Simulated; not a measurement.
**Equation of state of NbN**

```cif
data_structure
_symmetry_space_group_name_H-M 'P6_3/mmc'
_symmetry_Int_Tables_number 194
_cell_length_a 2.9670
_cell_length_b 2.9670
_cell_length_c 5.5380
_cell_angle_alpha 90.000
_cell_angle_beta 90.000
_cell_angle_gamma 120.000
_cell_volume 42.22
loop_
_atom_site_label
_atom_site_type_symbol
_atom_site_symmetry_multiplicity
_atom_site_Wyckoff_symbol
_atom_site_fract_x
_atom_site_fract_y
_atom_site_fract_z
_atom_site_occupancy
Nb1 Nb 2 c 0.33333 0.66667 0.25000 1
N1 N 2 a 0.00000 0.00000 0.00000 1
```

The runs use the primitive cell with vectors (2.967, 0.000, 0.000), (-1.484, 2.569, 0.000), (0.000, 0.000, 5.538) Å, to which the k mesh refers.

The geometry is COD entry 1539168, unchecked; take it as a test cell.

Methods: DFT, PBE, all-electron LAPW, scalar-relativistic; DFT, PBE, PAW with the program's default frozen-core files, scalar-relativistic.

For LAPW: a Γ-centred 14×14×7 k mesh, Fermi–Dirac smearing of 0.05 eV, basis error target 0.5 meV/atom, no spin polarisation. PAW takes a cutoff of 420 eV at this cell. The runs share mesh, smearing and spin set-up. Plane-wave (PAW) pressures include the program's estimate of the Pulay term.

The cell above is scaled evenly, with fractional coordinates and shape held.

(1) Estimate the equilibrium volume and bulk modulus that LAPW (all electrons) gives for this fixed shape.

Results:

(1) V0 = 10.73 Å³/atom, B0 = 315 GPa, B0′ = 4.3, from a third-order Birch–Murnaghan fit to these pressures:
```
V/V(cell)  V (Å³/atom)  P, LAPW (GPa)  P, PAW (GPa)  free energy over the lowest listed, PAW (meV/atom)
   0.9400        9.922          29.33         29.31                                                68.9
   0.9600       10.133          20.50         20.48                                                36.2
   0.9800       10.344          12.56         12.54                                                14.5
   0.9900       10.449           8.89          8.88                                                 7.5
   1.0000       10.555           5.42          5.40                                                 2.8
   1.0100       10.661           2.12          2.10                                                 0.3
   1.0200       10.766          -1.02         -1.03                                                 0.0
   1.0400       10.977          -6.80         -6.82                                                 5.2
   1.0600       11.188         -12.01        -12.02                                                17.7
```

Run times: 18 timed runs behind this (inputs of 4 atoms) took 2.8 s to 1.7 min of wall time each (median 33 s), on one thread of various Arm Neoverse and Intel Xeon processors. Launch command: `dft run input.yaml --threads 1 --pin off --max-ram 4096MiB --backend cpu --events-out ev --progress --plain --runs-dir out`. The hosts were shared, so the times are rough. The program was a development build.
